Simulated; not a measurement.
Relaxing an invented InP structure

Level of theory: DFT PBE, scalar-relativistic, plane waves, PAW. Cutoff 420 eV, Gaussian smearing, Γ-centred meshes. Cell and atoms relax first on a coarse mesh, the cell is then made exact in the group found at 0.06 to 0.08 Å, and last on a converged mesh; the steps can't lower the symmetry of their start. No spin polarisation.

The cell of InP is invented: random cell by space group and Wyckoff sites (P-3m1, No. 164). The dimensions are guesses.

Space group P-3m1 (No. 164). a = 4.097 Å, b = 4.097 Å, c = 6.587 Å, α = 90.00°, β = 90.00°, γ = 120.00°
```csv
atom,site,symmetry,x,y,z
In,1a,-3m.,0.0000,0.0000,0.0000
In,1b,-3m.,0.0000,0.0000,0.5000
P,2d,3m.,0.3333,0.6667,0.7246
```

Energies over the elements count from the elements' standard structures at the same level, with no fitted energy shifts. The references include black phosphorus.

Problem. Where does the relaxation end?

Solution. The symmetry goes from P-3m1 (No. 164) to P6_3/mmc (No. 194). The end has the nickel arsenide type. The volume per atom shrinks by 9.8 %, from 23.9 to 21.6 Å³. The shortest distance stays 2.79 Å (In–P). Conventional cell: a = 3.884 Å, c = 6.616 Å. In is surrounded by 6 P at 2.79 Å; around P lie 6 In at 2.79 Å.

```
In P
1.0
     3.88394    0.00000    0.00000
    -1.94197    3.36359    0.00000
     0.00000    0.00000    6.61556
In P
2 2
Direct
  0.00000 0.00000 0.00000
  0.00000 0.00000 0.50000
  0.33333 0.66667 0.75000
  0.66667 0.33333 0.25000
```

Problem. Give its energy and gap.

Solution. The energy over the elements is +0.06 eV/atom and the gap on the 12×12×6 mesh of the 4-atom cell is 0 eV (a metal).

The separate elements lie lower, so it is unstable against them.

The last run used Gaussian smearing of 0.10 eV. The reference form of P is held partly by dispersion forces, which this level lacks. A later test with randomly moved atoms came back to the same energy, though modes that don't fit the test's cell weren't probed. Another cell of the same search, in C2/m, lies 64 meV/atom lower, so this cell isn't the stable form at this level. A cell as deposited in COD, relaxed alike (F-43m), lies 240 meV/atom below the lowest cell that the search refined.

Timing: 4 of the runs behind this (PBE cell relaxation; inputs of 2 to 4 atoms) took 8.4 s to 3.2 min of wall time each, on one thread of Arm Neoverse V1. Launch command: `dft run input.yaml --threads 1 --pin off --max-ram 2560MiB --backend cpu --events-out ev --progress --plain --runs-dir out`. The hosts were shared, and the program was a development build.
